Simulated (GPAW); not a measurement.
AgI:

```
I Ag
1.0
     0.00000    3.23650    3.23650
     3.23650    0.00000    3.23650
     3.23650    3.23650    0.00000
I Ag
1 1
Direct
  0.75000 0.75000 0.75000
  0.00000 0.00000 0.00000
```

Measurements of this composition are mostly on another form, of space group No. 229.

Base run:

- Program: GPAW 26.7.0
- Functional: PBEsol
- Potentials or basis: PAW data sets generated in the run's folder for this functional
- Cutoff: 600 eV
- Basis: pw
- k mesh: 7 × 7 × 7
- Occupations: fermi-dirac, width 0.05 eV
- Spin: no spin polarisation
- Hubbard terms: Ag d U = 4 eV

Its results: band gap on the k mesh 1.71 eV, direct; pressure 0.9 GPa.

Question: The run is repeated on the same cell with these changes: hubbard terms from Ag d U = 4 eV to Ag d U = 2 eV. What comes out?

Answer: Band gap on the k mesh 1.47 eV, direct; pressure 0.4 GPa.

Caveats: spin-orbit coupling is left out, which moves the levels of the heavy elements.

Of two timed runs behind this (PBEsol+U band structure; inputs of 2 atoms), the shorter needed 85 s of wall time and the longer 1.9 min, on one thread of Intel Xeon Platinum 8375C (Ice Lake). The hosts were shared with other jobs, which can slow a run.
